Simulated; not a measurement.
Runs of the program on EuO. It takes space group Fm-3m (No. 225, cubic). Conventional cell: a = 5.144 Å, b = 5.144 Å, c = 5.144 Å, α = 90.00°, β = 90.00°, γ = 90.00°. Eu (site symmetry m-3m) has 6 O at 2.57 Å as nearest neighbours. O (site symmetry m-3m) is surrounded by 6 Eu at 2.57 Å.

```tsv
task	level	cell	k mesh	cutoff (eV)	points for each segment of the path	atoms under strain	mesh quality	gap on the mesh (eV)	pressure (GPa)	moment (μB)	relaxed volume (Å³/atom)
band structure	HF	as given	5 × 5 × 5	420	4	-	coarse	10.80	8.8	7.00	-
elastic constants	PBEsol	as given	7 × 7 × 7	420	-	relaxed	not flagged	none	(c)	6.96	-
band structure	r2SCAN50	as given	5 × 5 × 5	500	4	-	coarse	4.64	(b)	7.00	-
relaxation of cell and atoms	BLYP+D4	relaxed	9 × 9 × 9	420	-	-	not flagged	none	0.0	6.92	16.19
relaxation of cell and atoms	PBEsol0	relaxed	5 × 5 × 5	420	-	-	coarse	0.97	0.0	7.00	16.20
band structure	HSE03	as given	5 × 5 × 5	420	4	-	coarse	-	(a)	7.00	-
```

Alike in all rows: potentials or basis built-in PAW; spin collinear, ferromagnetic start; smearing fermi-dirac 0.05 eV.

Problem. Estimate the missing entries.

Solution. (a) -1.1; (b) -0.7; (c) -9.2.

Caveats: some runs use coarse meshes; spin-orbit coupling is left out, which moves the levels of the heavy elements; a cell with one magnetic atom can't hold antiferromagnetic order, which such compounds often take; the PAW data sets come from PBE, with cores solved anew for the run's functional, which leaves a small shift of forces and pressure; the magnetic or orbital state may not be the lowest (some runs); the thresholds are loose for stress (some runs); the k mesh misses the band edges, so the gap on the mesh is wider than the one along the path (some runs); without U or exact exchange the f levels are misplaced, which can close gaps and shift moments and volumes (some runs).

A k mesh can miss the band edges, and the runs leave out spin-orbit coupling on Eu.

A gap of «none» marks a metal or a gap under the smearing width.

Runs at the PBE level aren't shown here.

Wall-clock times with 2 atoms in the input: PBEsol elastic-constant run, 8.6 s; BLYP+D4 cell relaxation, 10 s; HF band structure, 1.8 min; PBEsol0 cell relaxation, 2.7 min; r2SCAN50 band structure, 3.3 min; HSE03 band structure, 5.4 min. They ran on 2 threads of various AMD EPYC and Intel Xeon processors. Launch command: `dft run input.yaml --threads 2 --pin off --max-ram 5632MiB --backend cpu --events-out ev --progress --plain --runs-dir out`. This isn't a like-for-like benchmark. The hosts were shared, so the times are rough. The program was a development build.
